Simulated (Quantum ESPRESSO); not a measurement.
The system is TePd.

```xyz
4
Lattice="4.1521 0.0000 0.0000 -2.0760 3.5958 0.0000 0.0000 0.0000 5.6719" Properties=species:S:1:pos:R:3 pbc="T T T"
Te    2.0761    1.1986    4.2539
Te    0.0000    2.3972    1.4180
Pd    0.0000    0.0000    2.8359
Pd    0.0000    0.0000    0.0000
```

Base run:

| Item | Value |
| --- | --- |
| Program | Quantum ESPRESSO 7.5 |
| Functional | PBEsol |
| Potentials or basis | GBRV 1.5 PBEsol |
| Cutoff | 612 eV |
| Density cutoff | 4898 eV |
| k mesh | 7 × 7 × 5 |
| Occupations | fermi-dirac, width 0.05 eV |
| Spin | no spin polarisation |

Its results: band gap on the k mesh none (metal or under the smearing width); pressure 0.4 GPa.

The run is repeated on the same cell with these changes: functional from PBEsol to LDA; potentials or basis from GBRV 1.5 PBEsol to GBRV 1.5 LDA. What comes out?

Band gap on the k mesh none (metal or under the smearing width); pressure -2.2 GPa.

Caveats: spin-orbit coupling is left out, which moves the levels of the heavy elements.

Wall-clock times with 4 atoms in the input: PBEsol band structure, 75 s; LDA band structure, 1.8 min. They ran on 2 MPI ranks of Intel Xeon at 2.7 GHz. Each time covers all that its run computed. The hosts were shared with other jobs.
